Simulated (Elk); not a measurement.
Deep levels in DySb

```
CELL_PARAMETERS angstrom
0.00000 3.09524 3.09524
3.09524 0.00000 3.09524
3.09524 3.09524 0.00000
ATOMIC_POSITIONS crystal
Dy 0.00000 0.00000 0.00000
Sb 0.50000 0.50000 0.50000
```

Atom numbers follow the list: Dy1, Sb2.

Structure from Materials Project entry mp-1007 (possibly hypothetical), not relaxed further.

Where the f shell is localised, expect the real compound to differ from this run without U.

Runs of this kind can end on a higher state of the open shell or of the magnetic order, so this needn't be the ground state of the method.

Theory: Elk 11.2.3 with local patches, DFT, PBE, all-electron APW+lo, Dirac cores, scalar-relativistic bands.

The runs use a Γ-centred 8×8×8 k mesh, Fermi–Dirac smearing of 0.0816 eV, R·Kmax = 8 on the mean sphere radius, lmax = 10, spin-polarised from start moments Dy1 up, ending with a cell moment of 4.80 μB; no run of a second program bears this one out, and levels, gaps and moments can depend on Elk's basis and start.

Levels are Kohn–Sham eigenvalues in eV below the Fermi level. Cores are solved by the Dirac equation on point nuclei, without Breit or QED terms; the bands are scalar-relativistic. These are initial-state values: measured binding energies are usually larger (except deep s levels of the heaviest atoms), while splittings and shifts carry over better.

Dy1 (sphere radius 2.80 bohr, 64.12 e inside): 1s 53602.0, 2s 8920.5, 2p1/2 8483.0, 2p3/2 7682.7, 3s 1985.39, 3p1/2 1794.74, 3p3/2 1628.55, 3d3/2 1301.23, 3d5/2 1264.95, 4s 392.06, 4p1/2 316.85, 4p3/2 279.62, 4d3/2 155.82, 4d5/2 149.06

Problem. List the core levels of Sb2.

Solution. 1s 30279.3, 2s 4601.2, 2p1/2 4304.1, 2p3/2 4052.2, 3s 897.34, 3p1/2 775.93, 3p3/2 729.46, 3d3/2 515.16, 3d5/2 505.50, 4s 142.78, 4p1/2 101.74, 4p3/2 93.15.

Problem. What are the spin–orbit splittings of the core shells of Dy1?

Solution. 2p 800.3 eV, 3p 166.2 eV, 3d 36.3 eV, 4p 37.2 eV, 4d 6.8 eV.

Timing: the Elk run behind this (2 atoms in its input) needed 3.5 min of wall time on one thread (processor not recorded).
